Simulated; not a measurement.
BaTiO3 with Sc replacing Ba: Gradients around a point defect

Defect: Sc replacing Ba, cell charge +1, 40 atoms; a supercell of BaTiO3 (cubic perovskite type, Pm-3m) built from a measured structure from the Crystallography Open Database (COD), with the ions relaxed around the defect (PBE).

Space group Pm-3m (No. 221); a = 8.0120 Å.

| site | Wyckoff | site symmetry | x | y | z |
| --- | --- | --- | --- | --- | --- |
| Sc | 1a | m-3m | 0.0000 | 0.0000 | 0.0000 |
| Ba2 | 3d | 4/mm.m | 0.0000 | 0.0000 | 0.5000 |
| Ba4 | 3c | 4/mm.m | 0.0000 | 0.5000 | 0.5000 |
| Ba8 | 1b | m-3m | 0.5000 | 0.5000 | 0.5000 |
| Ti | 8g | .3m | 0.7524 | 0.7524 | 0.7524 |
| O17 | 12i | m.m2 | 0.0000 | 0.7606 | 0.7606 |
| O21 | 12j | m.m2 | 0.5000 | 0.7531 | 0.7531 |

One atom of each set is listed.

All values are calculated (DFT, PBE, plane waves and PAW, scalar-relativistic, 420 eV cutoff, Γ-centred 3×3×3 k-points, Fermi–Dirac smearing 0.01 eV, cell charge +1), not measured.

Conventions: |V_zz| ≥ |V_yy| ≥ |V_xx|, η = (V_xx − V_yy)/V_zz, C_Q = eQV_zz/h.

Moments used: Q(45Sc) = -220.0 mb; Q(17O) = -25.58 mb; Q(47Ti) = 302.0 mb; Q(137Ba) = 236.0 mb.

The last gradient column comes from a run on the pure host: its own cell of 5 atoms at the same lattice, PBE, 8×8×8 k-points, ions relaxed with PBE. Small differences can come from the two k-meshes.

(1) List the sites by distance from the defect with their parameters.

## Answers

(1) The run is not spin-polarised.

```json
{"site": "Sc", "atoms alike": "1", "distance (Å)": "0.00", "to the next image (Å)": "8.01", "V_zz (10²¹ V/m²)": "0.00", "η": "–", "C_Q (MHz)": "0", "V_zz (η) in the pure host": "Ba 0.00"}
{"site": "O17", "atoms alike": "12", "distance (Å)": "2.71", "to the next image (Å)": "6.39", "V_zz (10²¹ V/m²)": "-2.63", "η": "0.25", "C_Q (MHz)": "1.62", "V_zz (η) in the pure host": "2.60 (0.00)"}
{"site": "Ti", "atoms alike": "8", "distance (Å)": "3.44", "to the next image (Å)": "6.65", "V_zz (10²¹ V/m²)": "-0.74", "η": "0.00", "C_Q (MHz)": "-5.42", "V_zz (η) in the pure host": "0.00"}
{"site": "Ba2", "atoms alike": "3", "distance (Å)": "4.01", "to the next image (Å)": "4.01", "V_zz (10²¹ V/m²)": "-1.84", "η": "0.00", "C_Q (MHz)": "-10.5", "V_zz (η) in the pure host": "0.00"}
{"site": "O21", "atoms alike": "12", "distance (Å)": "4.89", "to the next image (Å)": "4.89", "V_zz (10²¹ V/m²)": "2.46", "η": "0.18", "C_Q (MHz)": "-1.52", "V_zz (η) in the pure host": "2.60 (0.00)"}
{"site": "Ba4", "atoms alike": "3", "distance (Å)": "5.67", "to the next image (Å)": "5.67", "V_zz (10²¹ V/m²)": "-4.09", "η": "0.00", "C_Q (MHz)": "-23.3", "V_zz (η) in the pure host": "0.00"}
{"site": "Ba8", "atoms alike": "1", "distance (Å)": "6.94", "to the next image (Å)": "6.94", "V_zz (10²¹ V/m²)": "0.00", "η": "–", "C_Q (MHz)": "0", "V_zz (η) in the pure host": "0.00"}
```

Against the pure host, among the host's own atoms, the gradient tensor moves most on Ba4 at 5.67 Å, by 4.09 along its most changed direction (V_zz from 0.00 to -4.09); on Ba8, the farthest listed (6.94 Å), it moves by 0.00. On O17 the largest value lies along another axis than in the host, so the two V_zz can't be compared directly.

The impurity has 12 O at 2.71 Å.

The defect repeats with the cell of 40 atoms, so it feels its images. Ba2, O21, Ba4 and Ba8 lie about as near to a second image as to the first, so V_zz and η there (zeros too) aren't those beside a lone defect. The relaxation keeps the site symmetry m-3m of the start, so the impurity can't leave its site; a start off the site could end lower. This high-symmetry form of BaTiO3 is unstable when cold, to polar off-centring of Ti. The symmetry of the cell holds that distortion back, wholly or in part, and it would change the field gradients, the more the larger the distortion. A uniform background compensates the cell's charge. Without spin–orbit coupling (the program notes it for Ba) the gradients can shift by some per cent, and by up to a factor of two, as the program warns.

The relaxation (5 steps) took 3.2 min of wall time (3.2 min of CPU time) and 1.2 GiB at its peak, on 1 thread of Arm Neoverse V1 (aarch64; 8 cores open to the job, memory cap 3.0 GiB, no GPU), a shared host with a load of 0.8 a core.
